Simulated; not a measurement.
# BeAu: experiment and calculation

**The experiment to reproduce.**

“Fermi surface, possible unconventional fermions, and unusually robust resistive critical fields in the chiral-structured superconductor AuBe”, 2018, arxiv:1812.02830 reports, for a bulk crystal of BeAu at 300 K: lattice constant a 4.659 Å.

The runs below are set against these values where they give the same quantity.

Theory: DFT PBE, scalar-relativistic, plane waves, PAW.

Settings: cutoff 420 eV, Γ-centred mesh 8×8×8 on the computed 8-atom cell, Gaussian smearing of 0.10 eV; no spin polarisation.

Relaxed structure, symmetry kept:

```
Be Au
1.0
     4.71173    0.00000    0.00000
     0.00000    4.71173    0.00000
     0.00000    0.00000    4.71173
Be Au
4 4
Direct
  0.84612 0.84612 0.84612
  0.65388 0.15388 0.34612
  0.34612 0.65388 0.15388
  0.15388 0.34612 0.65388
  0.15486 0.15486 0.15486
  0.34514 0.84514 0.65486
  0.65486 0.34514 0.84514
  0.84514 0.65486 0.34514
```

| Property | Result |
| --- | --- |
| Space group | P2_13 (No. 198) |
| Volume per atom | 13.08 Å³ |
| Formation energy from the elements' standard states (uncorrected) | -0.147 eV/atom |
| Kohn–Sham band gap | none (metal) |
| Density of states at the Fermi level | 2.65 states/eV per cell |
| Bader charges (e) | Be (4 in the cell) 1.47, Au (4 in the cell) -1.47 |

Spin-orbit coupling is left out, which matters for the bands of heavy elements.

Measured lattice constant a of BeAu: 4.659 Å (300 K; the paper above). This calculation gives 4.712 Å (+1.1 %). The calculation is for 0 K without zero-point motion.

Cost: 1 run of about 3 core-minutes, on Arm Neoverse V2 (shared hosts).